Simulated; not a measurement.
A crystal relaxed with r2SCAN in a PAW code has space group P-1 (No. 2) and a = 7.501 Å, b = 7.627 Å, c = 10.323 Å, α = 85.6°, β = 87.8°, γ = 85.2°.

```
atom  site       x       y       z
  Cs    2i  0.7990  0.1409  0.6356
  Cs    2i  0.2224  0.2787  0.9688
   P    2i  0.2479  0.7915  0.7790
  Xx    2i  0.9791  0.3258  0.2920
  Xx    2i  0.5040  0.5968  0.7585
  Xx    2i  0.3007  0.0409  0.6759
  Xx    2i  0.5944  0.6049  0.5412
  Xx    2i  0.2670  0.7745  0.9912
```

The r2SCAN gap is indirect, 1.82 eV (Y to T), below the direct gap of 1.91 eV at T. HSE06 gives an indirect gap of 2.42 eV, from Y to T; the least direct gap is 2.51 eV at T. Meshes: r2SCAN 4×4×4, HSE06 2×2×2.

Problem. Which element is Xx?
A. Te
B. S
C. Se
D. O

Solution. C. Xx is Se: Cs2PSe5 (P-1) from a database of computed structures. Cs has 9 Se at 3.72–4.22 Å; Cs has 9 Se at 3.65–4.12 Å; P has 4 Se at 2.17–2.34 Å; Se has 1 P at 2.17 Å and 4 Cs at 3.77–4.12 Å; Se has 1 Se at 2.32 Å and 1 P at 2.34 Å and 3 Cs at 3.77–4.22 Å; Se has 1 P at 2.17 Å and 4 Cs at 3.65–3.88 Å; Se has 2 Se at 2.32–2.44 Å and 2 Cs at 3.81–3.84 Å; Se has 1 P at 2.19 Å and 5 Cs at 3.73–3.96 Å.

No spin polarisation and no zero-point or thermal motion.

The runs are scalar-relativistic, without spin-orbit coupling.

The meshes of the hybrids are coarse, so their gaps aren't converged to the digits shown.

Timing: 6 timed runs behind this (inputs of 16 atoms) needed 26 s to 4.3 min of wall time each (median 49 s), on one NVIDIA H100 GPU, with 2 threads of AMD EPYC 7R13 (Zen 3). For example: r2SCAN single point, 26 s; r2SCAN relaxation, 50 s; HSE06 single point, 2.6 min. This isn't a like-for-like benchmark. The hosts were shared with other jobs. The program was a development build.
